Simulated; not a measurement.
A run of the program is set up as follows.

File input.yaml:

```yaml
crystal:
  lattice:
    - [2.7458229106, 0.0, 0.0]
    - [-1.3729114553, 2.3779523948, 0.0]
    - [0.0, 0.0, 6.3409791168]
  atoms:
    - { symbol: Au, position: [0.3333333333, 0.6666666667, 0.997856] }
    - { symbol: Cu, position: [0.0, 0.0, 0.350923], spin: 0.6 }
    - { symbol: Ni, position: [0.6666666667, 0.3333333333, 0.651221], spin: 1.0 }
hamiltonian:
  xc: pbesol
  pseudopotentials: { kind: paw }
magnetization:
  spin_polarized: true
kpoints:
  mp_grid: { grid: [10, 10, 4] }
scf:
  occupations: { method: fermi_dirac, width: 0.05 }
phonons:
  method: dfpt
```

Potentials or basis: built-in PAW.

The run is started by

```console
$ dft run input.yaml --threads 2 --pin off --max-ram 5632MiB --backend cpu --events-out ev --progress --plain --runs-dir out
```

(1) Estimate the highest phonon frequency at Γ.

(2) What does it give for the band gap on the k mesh?

(3) Estimate the net moment.

## Answers

(1) 237 cm⁻¹.

(2) none (metal or under the smearing width).

(3) -0.16 μB per cell.

Time and hardware: the PBEsol phonon run behind this took 2.1 min of wall time on 2 threads of AMD EPYC 7R43 (Zen 3), with a peak memory of 1.2 GiB. The host was shared, so the time is rough. The program was a development build.
